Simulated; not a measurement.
## ZrSc under changes of volume

One of the cells (24.056 Å³/atom); the others are scaled copies at fixed shape and fractional positions:

```
CELL_PARAMETERS angstrom
3.28285 0.00000 0.00000
-1.64142 2.84303 0.00000
0.00000 0.00000 5.15501
ATOMIC_POSITIONS crystal
Zr 0.66667 0.33333 0.00000
Sc 0.00000 0.00000 0.50000
```

The cell comes from a database or a generator and needn't be the stable form of this composition.

| Quantity | Value |
| --- | --- |
| Program | unnamed code |
| Functional | PBE |
| Potentials or basis | built-in PAW |
| Cutoff | 420 eV (not typed: the program's choice for these potentials) |
| k mesh | 9 × 9 × 5 |
| Occupations | fermi-dirac, width 0.05 eV |
| Spin | no spin polarisation |

```tsv
volume (Å³/atom)	energy over the lowest point (meV/atom)	pressure (GPa)
22.613	13.87	4.1
23.094	4.37	2.3
23.575	0.00	0.7
24.056	?	?
24.538	4.95	-2.2
25.019	13.51	-3.4
25.500	25.68	-4.6
```

**Question.** What does the run at 24.056 Å³/atom give?

**Answer.** Energy over the lowest point 0.32 meV/atom; pressure -0.8 GPa.

Worked out: A Birch-Murnaghan fit of order 3 (a polynomial in V^(-2/3)) to the other rows has its minimum at 23.78 Å³/atom with B0 = V·E''(V) = 74 GPa and B' = 3.3 at fixed shape and positions, which overstates the stiffness. It gives 0.32 meV/atom at 24.056 Å³/atom, against the run's 0.32, and -dE/dV = -0.8 GPa, against -0.8.

Energies are extrapolated to zero smearing.

Timing: 7 timed runs behind this (PBE single point; inputs of 2 atoms) took 1.6 to 2.5 s of wall time each (median 2.2 s), on 2 threads of Intel Xeon at 2.7 GHz. Launch command: `dft run input.yaml --threads 2 --pin off --max-ram 5120MiB --backend cpu --events-out ev --progress --plain --runs-dir out`. The hosts were shared, so the times are rough. The program was a development build.
